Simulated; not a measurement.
## NaZn21S21: course of a relaxation

Method: DFT PBE, scalar-relativistic, plane waves, PAW. Run with 420 eV cutoff, 2×2×2 k-mesh, Gaussian smearing of 0.01 eV, collinear spin.

What was changed: Na interstitial, charge +0, atoms relaxed at the host's cell.

The starting moments were lost, and the run ended without a moment.

In a supercell of 43 atoms the defect feels its periodic images, and the cell reads as a metal on the mesh, so a level in the gap can't be told from a carrier in the bands.

Command:

```bash
dft run input.yaml --threads 4 --pin off --max-ram 6144MiB --backend cpu --events-out ev --progress --plain --runs-dir out
```

Input:

```yaml
crystal:
  lattice:
    - [9.6155109408, 3.3309106981, 0.0]
    - [7.6924087527, -6.6618213961, 0.0]
    - [5.7693065645, -1.110303566, -9.4492875731]
  atoms:
    - { symbol: Zn, position: [0.9999659065, 0.9999659065, 0.0001022804] }
    - { symbol: Zn, position: [0.1428230494, 0.571394478, 0.0001022804] }
    - { symbol: Zn, position: [0.2856801922, 0.1428230494, 0.0001022804] }
    - { symbol: Zn, position: [0.4285373351, 0.7142516208, 0.0001022804] }
    - { symbol: Zn, position: [0.571394478, 0.2856801922, 0.0001022804] }
    - { symbol: Zn, position: [0.7142516208, 0.8571087637, 0.0001022804] }
    - { symbol: Zn, position: [0.8571087637, 0.4285373351, 0.0001022804] }
    - { symbol: Zn, position: [0.2222538452, 0.2222538452, 0.3332384645] }
    - { symbol: Zn, position: [0.365110988, 0.7936824166, 0.3332384645] }
    - { symbol: Zn, position: [0.5079681309, 0.365110988, 0.3332384645] }
    - { symbol: Zn, position: [0.6508252737, 0.9365395595, 0.3332384645] }
    - { symbol: Zn, position: [0.7936824166, 0.5079681309, 0.3332384645] }
    - { symbol: Zn, position: [0.9365395595, 0.0793967023, 0.3332384645] }
    - { symbol: Zn, position: [0.0793967023, 0.6508252737, 0.3332384645] }
    - { symbol: Zn, position: [0.4445320863, 0.4445320863, 0.6664037412] }
    - { symbol: Zn, position: [0.5873892291, 0.0159606577, 0.6664037412], spin: 0.1 }
    - { symbol: Zn, position: [0.730246372, 0.5873892291, 0.6664037412], spin: 0.1 }
    - { symbol: Zn, position: [0.8731035148, 0.1588178005, 0.6664037412] }
    - { symbol: Zn, position: [0.0159606577, 0.730246372, 0.6664037412], spin: 0.1 }
    - { symbol: Zn, position: [0.1588178005, 0.3016749434, 0.6664037412] }
    - { symbol: Zn, position: [0.3016749434, 0.8731035148, 0.6664037412] }
    - { symbol: S, position: [0.0832951075, 0.0832951075, 0.7501146774] }
    - { symbol: S, position: [0.2261522504, 0.654723679, 0.7501146774] }
    - { symbol: S, position: [0.3690093932, 0.2261522504, 0.7501146774] }
    - { symbol: S, position: [0.5118665361, 0.7975808218, 0.7501146774], spin: 0.1 }
    - { symbol: S, position: [0.654723679, 0.3690093932, 0.7501146774] }
    - { symbol: S, position: [0.7975808218, 0.9404379647, 0.7501146774], spin: 0.1 }
    - { symbol: S, position: [0.9404379647, 0.5118665361, 0.7501146774], spin: 0.1 }
    - { symbol: S, position: [0.5278530984, 0.5278530984, 0.4164407049] }
    - { symbol: S, position: [0.6707102412, 0.0992816698, 0.4164407049], spin: 0.1 }
    - { symbol: S, position: [0.8135673841, 0.6707102412, 0.4164407049], spin: 0.1 }
    - { symbol: S, position: [0.956424527, 0.2421388127, 0.4164407049] }
    - { symbol: S, position: [0.0992816698, 0.8135673841, 0.4164407049], spin: 0.1 }
    - { symbol: S, position: [0.2421388127, 0.3849959555, 0.4164407049] }
    - { symbol: S, position: [0.3849959555, 0.956424527, 0.4164407049] }
    - { symbol: S, position: [0.3054259561, 0.3054259561, 0.0837221316] }
    - { symbol: S, position: [0.448283099, 0.8768545276, 0.0837221316] }
    - { symbol: S, position: [0.5911402418, 0.448283099, 0.0837221316] }
    - { symbol: S, position: [0.7339973847, 0.0197116704, 0.0837221316] }
    - { symbol: S, position: [0.8768545276, 0.5911402418, 0.0837221316] }
    - { symbol: S, position: [0.0197116704, 0.1625688133, 0.0837221316] }
    - { symbol: S, position: [0.1625688133, 0.7339973847, 0.0837221316] }
    - { symbol: Na, position: [0.8107142857, 0.8178571429, 0.55], spin: 0.1 }
  host:
    lattice:
      - [1.9231021882, 1.110303566, 9.4492875731]
      - [-1.9231021882, 1.110303566, 9.4492875731]
      - [0.0, -2.220607132, 9.4492875731]
    atoms:
      - { symbol: Zn, position: [0.9999659065, 0.9999659065, 0.9999659065] }
      - { symbol: Zn, position: [0.2222538452, 0.2222538452, 0.2222538452] }
      - { symbol: Zn, position: [0.4445320863, 0.4445320863, 0.4445320863] }
      - { symbol: S, position: [0.0832951075, 0.0832951075, 0.0832951075] }
      - { symbol: S, position: [0.5278530984, 0.5278530984, 0.5278530984] }
      - { symbol: S, position: [0.3054259561, 0.3054259561, 0.3054259561] }
basis:
  ecutwfc: 420
  xc_grid: 2
kpoints:
  mp_grid: { grid: [2, 2, 2], shift: [0.0, 0.0, 0.0] }
hamiltonian:
  xc: pbe
scf:
  occupations: { method: gaussian, width: 0.01 }
output:
  forces: true
  stress: false
  eigenvalues: true
  populations: true
  charged_corrections:
    defect_position: [0.81071429, 0.81785714, 0.55]
    epsilon: [[9.1423, 0.0, 0.0], [0.0, 9.1423, 0.0], [0.0, 0.0, 9.5498]]
  write_density: true
  write_potential: true
  elf: true
  volumetric_format: npy
magnetization:
  spin_polarized: true
relax:
  adjacent_minimum: "off"
  f_tol: 0.025
  max_steps: 45
```

F is the free energy.

Steps:

```
step F − F(1) (eV) largest force component (eV/Å)
   1         0.0000                           1.521
   2        -0.4737                           0.845
   3        -0.6523                           0.057
   4        -0.6560                           0.031
   5        -0.6567                           0.003
```

Relaxed structure:

```xyz
43
Lattice="9.6155 3.3309 0.0000 7.6924 -6.6618 0.0000 5.7693 -1.1103 -9.4493" Properties=species:S:1:pos:R:3 pbc="T T T"
Zn   17.3067   -3.3316    0.0060
Zn    5.7933   -3.3209   -0.0438
Zn    3.8416   -0.0279   -0.0436
Zn    9.6245   -3.3336    0.0170
Zn    7.6694    0.0158   -0.0437
Zn   13.4572   -3.3218    0.0169
Zn   11.5306   -0.0085    0.0167
Zn    5.7682   -1.1108   -3.1585
Zn   11.5816   -4.4249   -3.1095
Zn    9.6071   -1.1577   -3.1096
Zn   15.3540   -4.4570   -3.1184
Zn   13.4239   -1.0813   -3.1096
Zn   11.5655    2.2018   -3.1184
Zn    7.6932   -4.4085   -3.1184
Zn   11.5376   -2.2214   -6.2613
Zn    9.6283    0.8816   -6.3951
Zn   15.1794   -2.1189   -6.3950
Zn   13.4455    1.1789   -6.2822
Zn    9.8051   -5.4262   -6.3951
Zn    7.6388   -2.2688   -6.2822
Zn   13.5281   -5.5736   -6.2823
S     5.7682   -1.1109   -7.0798
S    11.6842   -4.3893   -7.1259
S     9.5865   -1.2643   -7.1257
S    15.4247   -4.4375   -7.0565
S    13.3417   -1.0101   -7.1258
S    19.2058   -4.4085   -7.0565
S    17.2901   -1.1484   -7.0567
S    11.5375   -2.2213   -3.9122
S     9.6154    1.0574   -3.9292
S    15.3381   -2.1960   -3.9292
S    13.4649    1.1139   -3.9296
S     9.6591   -5.5252   -3.9292
S     7.6855   -2.2197   -3.9296
S    13.4622   -5.5579   -3.9297
S     5.7681   -1.1109   -0.8159
S    11.5451   -4.4497   -0.7603
S     9.6037   -1.1138   -0.7604
S     7.6863    2.2410   -0.7816
S    13.4635   -1.1004   -0.7604
S     1.9061   -1.1258   -0.7816
S     7.7120   -4.4482   -0.7816
Na   17.3068   -3.3316   -5.2573
```

The run converged. It took 9.6 min on 4 threads of Arm Neoverse V1, with other jobs on the host, peak memory 4.9 GiB.